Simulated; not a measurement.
Cost of a DFT run on Li2H6PtO6

```yaml
crystal:
  lattice:
    - [5.5046574761, 0.0, 0.0]
    - [-2.7523287381, 4.7671732135, 0.0]
    - [0.0, 0.0, 4.824837]
  atoms:
    - { symbol: Li, position: [0.3333333333, 0.6666666667, 0.944021] }
    - { symbol: Li, position: [0.6666666667, 0.3333333333, 0.055979] }
    - { symbol: H, position: [0.653835, 0.775745, 0.385213] }
    - { symbol: H, position: [0.224255, 0.87809, 0.385213] }
    - { symbol: H, position: [0.12191, 0.346165, 0.385213] }
    - { symbol: H, position: [0.346165, 0.224255, 0.614787] }
    - { symbol: H, position: [0.775745, 0.12191, 0.614787] }
    - { symbol: H, position: [0.87809, 0.653835, 0.614787] }
    - { symbol: Pt, position: [0.0, 0.0, 0.0] }
    - { symbol: O, position: [0.687931, 0.687175, 0.225751] }
    - { symbol: O, position: [0.312825, 0.000756, 0.225751] }
    - { symbol: O, position: [0.999244, 0.312069, 0.225751] }
    - { symbol: O, position: [0.312069, 0.312825, 0.774249] }
    - { symbol: O, position: [0.687175, 0.999244, 0.774249] }
    - { symbol: O, position: [0.000756, 0.687931, 0.774249] }
kpoints:
  mp_grid: { grid: [5, 5, 5] }
scf:
  occupations: { method: fermi_dirac, width: 0.02 }
hamiltonian:
  xc: pbe
  pseudopotentials: { kind: paw }
output:
  forces: true
  stress: true
  populations: true
  efg:
    quadrupole_moments_barn: { Li: -0.0401, H: 0.00285783, O: -0.02558 }
    contact_densities: true
```

```sh
dft run input.yaml --threads 1 --pin off --max-ram 2560MiB --backend cpu --events-out ev --progress --plain --runs-dir out
```

It runs on 1 thread of AMD EPYC 7R43 64-Core Processor (Zen 3) (x86_64; 48 cores open to the job, memory cap 2.5 GiB, no GPU), a shared host with a load of 0.6 a core.

(1) How much time and memory should be set aside?

## Answers

(1) About 17 s of wall time (17 s of CPU time) and 0.55 GiB. The run holds 66 valence electrons in 48 bands, about 2459 plane waves a k-point and 23 irreducible k-points, and took 7 SCF iterations. Times on a shared host vary by tens of per cent.
